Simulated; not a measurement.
Crystal: Cu3Pd.

```xyz
4
Lattice="3.6900 0.0000 0.0000 0.0000 3.6900 0.0000 0.0000 0.0000 3.6900" Properties=species:S:1:pos:R:3 pbc="T T T"
Pd    0.0000    0.0000    0.0000
Cu    1.8450    1.8450    0.0000
Cu    1.8450    0.0000    1.8450
Cu    0.0000    1.8450    1.8450
```

| Item | Value |
| --- | --- |
| Program | unnamed code |
| Task | relaxation of cell and atoms |
| Functional | revPBE |
| Potentials or basis | built-in PAW |
| Cutoff | 420 eV (not typed: the program's choice for these potentials) |
| k mesh | 7 × 7 × 7 |
| Occupations | fermi-dirac, width 0.05 eV |
| Spin | no spin polarisation |

At the start: volume 12.56 Å³/atom.

How do energy, volume and symmetry change on relaxing?

It ends after 7 steps and the volume is 13.19 Å³/atom (+5.0 %); space group Pm-3m (No. 221, to 0.05 Å).

The path:
| step | energy change (eV) | largest force (eV/Å) | volume (Å³) |
| --- | --- | --- | --- |
| 1 | 0.0000 | 0.0000 | 50.24 |
| 2 | -0.0502 | 0.0000 | 52.00 |
| 3 | -0.0545 | 0.0000 | 52.70 |
| 4 | -0.0545 | 0.0000 | 52.78 |
| 5 | -0.0561 | 0.0000 | 52.78 |
| 6 | -0.0561 | 0.0000 | 52.76 |
| 7 | -0.0560 | 0.0000 | 52.76 |

Final structure:
```
Pd Cu
1.0
     3.75053    0.00000    0.00000
     0.00000    3.75053    0.00000
     0.00000    0.00000    3.75053
Pd Cu
1 3
Direct
  0.00000 0.00000 0.00000
  0.50000 0.50000 0.00000
  0.50000 0.00000 0.50000
  0.00000 0.50000 0.50000
```

Caveat: the plane-wave basis is chosen anew once the cell has moved, so the energies of steps on either side of that aren't comparable; the PAW data sets come from PBE, with cores solved anew for the run's functional, which leaves a small shift of forces and pressure.

Cost: the revPBE cell relaxation behind this (4 atoms in its input) took 11 s of wall time on 2 threads of Arm Neoverse V1, with a peak memory of 0.36 GiB. Launch command: `dft run input.yaml --threads 2 --pin off --max-ram 5632MiB --backend cpu --events-out ev --progress --plain --runs-dir out`. The host was shared with other jobs. The program was a development build.
